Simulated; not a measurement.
The system is SnAs.

```
Sn As
1.0
     0.00000    2.84050    2.84050
     2.84050    0.00000    2.84050
     2.84050    2.84050    0.00000
Sn As
1 1
Direct
  0.00000 0.00000 0.00000
  0.50000 0.50000 0.50000
```

Base run:

```yaml
Program: an electronic-structure code
Functional: PBE
Potentials_or_basis: built-in PAW
Cutoff: 250 eV
Density_cutoff: 1000 eV
k_mesh: 8 × 8 × 8
Occupations: fermi-dirac, width 0.05 eV
Spin: no spin polarisation
```

Its results: band gap on the k mesh none (metal or under the smearing width); pressure 6.2 GPa.

**Question.** After a change of settings the same cell gave: band gap on the k mesh none (metal or under the smearing width); pressure 1.4 GPa. Which change was it?
A. functional from PBE to PBEsol; cutoff from 250 eV to 420 eV (not typed: the program's choice for these potentials)
B. cutoff from 250 eV to 420 eV (not typed: the program's choice for these potentials); k mesh from 8 × 8 × 8 to 6 × 6 × 6
C. potentials or basis from built-in PAW to built-in PAW earlier set; cutoff from 250 eV to 640 eV (not typed: the program's choice for these potentials); valence electrons from 29 to 37

**Answer.** A.

PBEsol binds more tightly than PBE, so the same cell stands under less pressure.

Caveats: the pressure holds a Pulay correction of +32.6 GPa for the finite cutoff (some runs); the cutoff lies under the one recommended for these potentials (some runs); spin-orbit coupling is left out, which moves the levels of the heavy elements (some runs); the PAW data sets come from PBE, with cores solved anew for the run's functional, which leaves a small shift of forces and pressure (some runs).

Wall time of the runs with 2 atoms in the input: PBE single point (2 runs), 0.64 to 0.65 s each; PBEsol band structure, 2.4 s; PBE band structure, 4.8 s. They ran on 2 threads of Arm Neoverse V1. Launch command: `dft run input.yaml --threads 2 --pin off --max-ram 5120MiB --backend cpu --events-out ev --progress --plain --runs-dir out`. The times give a sense of scale, and aren't a controlled comparison. The hosts were shared with other jobs. The program was a development build.
